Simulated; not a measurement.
A 6-atom cell of HfSO (P4/nmm) from a materials database at its r2SCAN geometry. One HSE06 run serves as the base. The settings are then varied one at a time, some on purpose to values that make no sense. Doubtful ones may also carry a cap on iterations. All numbers are computed, and spin polarisation is off unless an edit sets a moment.

Base input:
```yaml
crystal:
  lattice:
    - [3.5685807159, 0.0, 0.0]
    - [0.0, 3.5685807159, 0.0]
    - [0.0, 0.0, 6.3547261721]
  atoms:
    - { symbol: Hf, position: [0.5, 0.0, 0.1962022683] }
    - { symbol: Hf, position: [0.0, 0.5, 0.8037977317] }
    - { symbol: S, position: [0.5, 0.0, 0.6292124449] }
    - { symbol: S, position: [0.0, 0.5, 0.3707875551] }
    - { symbol: O, position: [0.0, 0.0, 0.0] }
    - { symbol: O, position: [0.5, 0.5, 0.0] }
kpoints:
  mp_grid: { grid: [4, 4, 2] }
hamiltonian:
  xc: hse06
scf:
  occupations: { method: fixed }
  n_extra_bands: 5
output:
  forces: true
  stress: true
  eigenvalues: true
  write_density: true
  write_potential: true
  elf: true
  volumetric_format: npy
```

Base results:
```
Basis set: ecut = 420 eV, 1585 PW (Γ)
Symmetry: 16 space group operations
Space group: P4/nmm (ITA 129)
k-points: 12 of 32
Exchange kernel: α = 0.2500, screened, ω = 0.2079 Å⁻¹, Wigner–Seitz truncation, v(0) = 1012.1313 eV·Å³, q-mesh 4×4×2
hybrid SCF converged: 3 outer / 16 inner (+5 warm-up)
Free energy (F): -34393.454592 eV
Fermi energy:    15.424162 eV
--- Forces (eV/Å), atoms counted from 1 ---
  atom   1  Hf      0.00000      0.00000    -0.08862
  atom   2  Hf      0.00000      0.00000      0.08862
  atom   3  S       0.00000      0.00000    -0.09039
  atom   4  S       0.00000      0.00000      0.09039
  atom   5  O       0.00000      0.00000      0.00000
  atom   6  O       0.00000      0.00000      0.00000
--- Stress (GPa, compression-positive) ---
       -1.032646       0.000000       0.000000
        0.000000      -1.032646       0.000000
        0.000000       0.000000      -1.158622
  P = ⅓ Tr σ = -1.0746 GPa (-10.746 kbar)
--- Band table (eV; the first three rows and the last of 12) ---
  k-point 0: bands = […, 12.0027, 12.3866, 12.3866, 14.3245, 15.4242, 15.4242, 17.4181, 18.8033, 18.9463, 19.8301, …]
  k-point 1: bands = […, 13.2244, 13.2707, 13.2707, 13.3103, 15.0439, 15.0439, 18.2581, 18.9771, 19.1720, 19.5953, …]
  k-point 2: bands = […, 12.0737, 12.1775, 12.4910, 13.8551, 14.3617, 14.5601, 19.3143, 19.3187, 19.4959, 19.8904, …]
  k-point 11: bands = […, 12.4930, 12.4930, 12.9043, 12.9043, 13.0424, 13.0424, 20.8153, 20.8153, 20.9701, 20.9701, …]
```
The gap over this mesh is 1.994 eV.

Command: `dft run input.yaml --threads 4 --pin off --max-ram 4608MiB --backend cpu --events-out ev --progress --plain --runs-dir out`. It took 63 s on 4 threads of Intel(R) Xeon(R) Processor @ 2.50GHz (Skylake/Cascade Lake), on a shared host, load about 0.9 per core; peak host memory 1.2 GiB.

Task: These lines are set or replaced. What follows?
```yaml
scf:
  max_iter: 96
basis:
  ecutrho_ratio: 12
```

Result: Energy, stress and gap stay within 1 meV an atom, 0.1 GPa and 0.005 eV of the base. The result hardly depends on this setting here.

Task: What happens with this change?
```yaml
hamiltonian:
  xc:
    exchange: pbe
    correlation: pbe
    exx: { coeff: 0.3, omega: 0.2078 }
```

Result: That is 30 % exact exchange, screened with ω = 0.2078 1/Å, against HSE06's 25 % screened at 0.208 1/Å. The mean stress moves by -0.8 GPa and the gap on the mesh by +0.185 eV (to 2.179). Totals of different functionals aren't comparable.
```
Exchange kernel: α = 0.3000, screened, ω = 0.2078 Å⁻¹, Wigner–Seitz truncation, v(0) = 1012.7453 eV·Å³, q-mesh 4×4×2
hybrid SCF converged: 3 outer / 19 inner (+5 warm-up)
Free energy (F): -34393.926852 eV
Fermi energy:    15.305659 eV
--- Forces (eV/Å), atoms counted from 1 ---
  atom   1  Hf      0.00000      0.00000    -0.14983
  atom   2  Hf      0.00000      0.00000      0.14983
  atom   3  S       0.00000      0.00000    -0.07331
  atom   4  S       0.00000      0.00000      0.07331
  atom   5  O       0.00000      0.00000      0.00000
  atom   6  O       0.00000      0.00000      0.00000
--- Stress (GPa, compression-positive) ---
       -1.810227       0.000000       0.000000
        0.000000      -1.810227       0.000000
        0.000000       0.000000      -1.915614
  P = ⅓ Tr σ = -1.8454 GPa (-18.454 kbar)
--- Band table (eV; the first three rows and the last of 12) ---
  k-point 0: bands = […, 11.7740, 12.2262, 12.2262, 14.1862, 15.3057, 15.3057, 17.4846, 18.9026, 19.0365, 19.9479, …]
  k-point 1: bands = […, 13.0753, 13.0892, 13.0892, 13.1525, 14.9278, 14.9278, 18.3452, 19.0829, 19.2853, 19.7047, …]
  k-point 2: bands = […, 11.8909, 11.9746, 12.3363, 13.7217, 14.2319, 14.4350, 19.4161, 19.4211, 19.5952, 19.9941, …]
  k-point 11: bands = […, 12.2679, 12.2679, 12.7497, 12.7497, 12.8745, 12.8745, 20.9347, 20.9347, 21.1149, 21.1149, …]
```

Spin-orbit coupling is left out, which matters wherever the heavy atoms make up the band edges.

The program warns that its thresholds are loose for a hybrid's stress.

The meshes of the hybrids are coarse, so their gaps aren't converged to the digits shown.
